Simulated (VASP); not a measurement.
Crystal: SrMn2P2.

```
CELL_PARAMETERS angstrom
3.85173 0.00000 0.00000
-1.92586 3.33569 0.00000
0.00000 0.00000 7.12575
ATOMIC_POSITIONS crystal
Sr 0.00000 0.00000 0.00000
Mn 0.33333 0.66667 0.61223
Mn 0.66667 0.33333 0.38777
P 0.33333 0.66667 0.29406
P 0.66667 0.33333 0.70594
```

The cell is a database's computed one.

| Quantity | Value |
| --- | --- |
| Program | VASP 6.6.1 |
| Task | relaxation of cell and atoms |
| Functional | BLYP |
| Potentials or basis | VASP PAW PBE potentials, release 64 (Sr_sv, Mn_pv, P) |
| Cutoff | 600 eV |
| k mesh | 6 × 6 × 3 |
| Occupations | fermi-dirac, width 0.05 eV |
| Spin | collinear spin, ferromagnetic start |
| Starting moments | [0.0, 4.0, 4.0, 0.0, 0.0] μB |

At the start: pressure 4.2 GPa; volume 18.31 Å³/atom.

Task: Where does the relaxation end?

Result: Over 8 steps the energy falls by 14.2 meV/atom and the volume is 19.41 Å³/atom (+6.0 %); space group P-3m1 (No. 164, to 0.05 Å); moment 4.67 μB per cell.

Step by step:
```tsv
step	energy change (eV)	largest force (eV/Å)	pressure (GPa)	volume (Å³)
1	0.0000	0.1608	4.21	91.55
2	-0.0648	0.0811	-0.85	98.07
3	-0.0682	0.0522	0.00	96.83
4	-0.0706	0.0568	0.02	97.02
5	-0.0706	0.0630	0.03	97.03
6	-0.0710	0.0369	-0.01	97.10
7	-0.0712	0.0063	-0.07	97.19
8	-0.0712	0.0020	0.04	97.05
```

Final structure:
```
Sr Mn P
1.0
     3.94393    0.00000    0.00000
    -1.97196    3.41554    0.00000
     0.00000    0.00000    7.20436
Sr Mn P
1 2 2
Cartesian
  0.0000 0.0000 0.0000
  0.0000 2.2770 4.4168
  1.9720 1.1385 2.7876
  0.0000 2.2770 2.1103
  1.9720 1.1385 5.0941
```

Caveat: the PAW data sets were made with another functional, which shifts forces and pressure a little; only a ferromagnetic start was run, and an antiferromagnetic order may lie lower in energy.

The BLYP cell relaxation behind this (5 atoms in its input) took 14 min (wall time) on one MPI rank of Intel Xeon Platinum 8259CL (Skylake/Cascade Lake). The command was `mpirun -np 1 vasp_std > vasp.out`. The host was shared, so the time is rough.
